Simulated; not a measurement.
## W3N4: how the free axis answers a strain

W3N4, Pm-3m, a = 4.216 Å. The structure is a COD entry; whether it is the stable form wasn't checked. The program: PBE, PAW, 420 eV, Γ-centred 8×8×8 mesh on 7 atoms, Gaussian smearing 0.10 eV; no spin polarisation. Series: biaxial strain in the a-b plane, c and atoms relaxed; x is the strain in per cent. y is the change of c in per cent of 4.216 Å.

```tsv
x (%)	y (%)
-2.0	1.24
-1.0	?
0.0	0.00
1.0	-0.58
2.0	-1.03
```

**Question.** Fit y = c1 x + c2 x² to the other rows, say what c1 measures, and predict the missing y.

**Answer.** Least squares on the rows shown. y = −0.5717 x + 0.02520 x². With no stress along c, c1 = −2C12/C11 = -0.572. At x = -1.0 the fit asked for gives 0.60 %. The run gave 0.62 %, so the fit is 0.02 % too low, within the rms miss on the fitted rows (0.02 %).

Spin–orbit coupling is left out, which can shift energies with elements as heavy as these.

Timing: 5 of the runs behind this (inputs of 7 atoms) needed 2.7 to 50 s of wall time each (median 33 s), on 2 threads of Intel Xeon Platinum 8259CL (Skylake/Cascade Lake). The hosts were shared, and the program was a development build.
